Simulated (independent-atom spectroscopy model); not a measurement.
KYS₂: neutron scattering length density

Material: KYS₂, density 3.123 g/cm³ (from a cell in the Crystallography Open Database). Computed from tabulated neutron scattering lengths and cross sections; absorption goes as the wavelength, and magnetic scattering is left out.

Input settings:

```yaml
task: "neutron"
elements: ["K", "Y", "S"]
counts: [1, 1, 2]
density: 3.123   # g/cm^3
wavelength: 4.0   # A
hydrogen: "none present"
```

Wavelength 4 Å.

- Scattering length density: 1.68 × 10⁻⁶ Å⁻²
- Critical q: 0.00918 Å⁻¹
- Absorption coefficient: 0.0967 cm⁻¹
- Incoherent coefficient: 0.00425 cm⁻¹
- N × coherent cross section (no crystal structure): 0.110 cm⁻¹
- 1/e length, absorption and incoherent: 99.1 mm
- X-ray scattering length density at Cu Kα (rₑNΣf₁, Henke): 25.1 × 10⁻⁶ Å⁻²
